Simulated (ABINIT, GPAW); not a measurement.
Given: the input of a run of GPAW 26.7.0 (ASE script) on TiO. Atoms were shifted at random by some hundredths of an Å from the given cell, which wasn't relaxed again for these runs. The cell comes from a database or a generator and needn't be the stable form of this composition.

File run.py:

```python
from ase import Atoms
from ase.dft.bandgap import bandgap
from ase.io import write
from ase.units import GPa
from gpaw import GPAW, PW, setup_paths

setup_paths.insert(0, '.')

atoms = Atoms(['Ti', 'Ti', 'O', 'O'],
              cell=[[2.8516080131, 0.0, 0.0],
                    [-1.4258040066, 2.469564981, 0.0],
                    [0.0, 0.0, 5.567503]],
              scaled_positions=[[0.671893, 0.317945, 0.752664],
                                [0.329305, 0.658926, 0.259269],
                                [0.002376, 0.003241, 0.497784],
                                [-0.004361, -0.0149, 0.002576]],
              pbc=True)

calc = GPAW(mode=PW(800),
            xc='PBEsol',
            kpts={'size': (11, 11, 5), 'gamma': True},
            occupations={'name': 'fermi-dirac', 'width': 0.05},
            nbands=34,
            convergence={'density': 1e-05, 'energy': 1e-05},
            maxiter=150,
            txt='gpaw.txt')
atoms.calc = calc
energy = atoms.get_potential_energy()
forces = atoms.get_forces()
stress = atoms.get_stress()
calc.write('gs.gpw')
write('result.traj', atoms)
print(f'Energy: {energy:.6f} eV')
print('Forces (eV/A):')
print(forces.round(4))
print('Stress (GPa):', (stress / GPa).round(3))
print('Fermi level:', round(calc.get_fermi_level(), 4), 'eV')
print(f'Gap: {bandgap(calc)[0]:.4f} eV, direct: {bandgap(calc, direct=True)[0]:.4f} eV')
```

Potentials or basis: PAW data sets generated in the run's folder for this functional, pw.

Run with:

```sh
$ gpaw-setup -f PBEsol O Ti
$ OMP_NUM_THREADS=1 python run.py
```

Question: What does the same run look like in ABINIT 10.8.3 (patched build)? Potentials or basis there: PseudoDojo NC SR PBEsol v0.4.1 standard, cutoff 1143 eV.

Answer: As run (cutoffs and basis follow the program's own potentials, and thresholds, step limits or extra output files can differ):

File run.abi:

```
# Pseudopotentials
pp_dirpath "./"
pseudos "Ti.upf, O.upf"

# Structure
acell 2.8516080131 2.8516080131 5.567503 Angstrom
rprim
     1.0000000000     0.0000000000     0.0000000000
    -0.5000000000     0.8660254038     0.0000000000
     0.0000000000     0.0000000000     1.0000000000
ntypat 2
znucl 22 8
natom 4
typat 1 1 2 2
xred
     0.6718930000     0.3179450000     0.7526640000
     0.3293050000     0.6589260000     0.2592690000
     0.0023760000     0.0032410000     0.4977840000
    -0.0043610000    -0.0149000000     0.0025760000
chkprim 0
chksymtnons 0
tolsym 1.0e-6

# Plane-wave basis
ecut 42.0

# k points
kptopt 1
ngkpt 11 11 5
nshiftk 1
shiftk 0.0 0.0 0.0

# Exchange and correlation
ixc -116133

# Bands and occupations
nband 22
occopt 3
tsmear 0.00183747

# SCF cycle
nstep 100
tolvrs 1.0e-10

# Output
iomode 3
prtwf 0
prteig 0
prtebands 0
enunit 1
prtden 1
prtvha 1
prtvclmb 1
prtpot 1
prtelf 1
```

Potentials or basis: PseudoDojo NC SR PBEsol v0.4.1 standard.

Command:

```console
$ mpirun --bind-to none -np 4 abinit run.abi > log 2>&1
```

Both were run:

|  | GPAW | ABINIT |
| --- | --- | --- |
| Pressure | -8.4 GPa | -10.0 GPa |
| Largest force | 0.891 eV/Å | 0.866 eV/Å |
| Energy over the undisturbed cell | 8.1 meV/atom | 7.8 meV/atom |

Pressure is positive in compression.

Wall-clock with 4 atoms in the input: PBEsol single point in GPAW, 5.8 min on one thread, on Arm Neoverse V2. Time covers all that its run computed. The hosts were shared, so the times are rough.
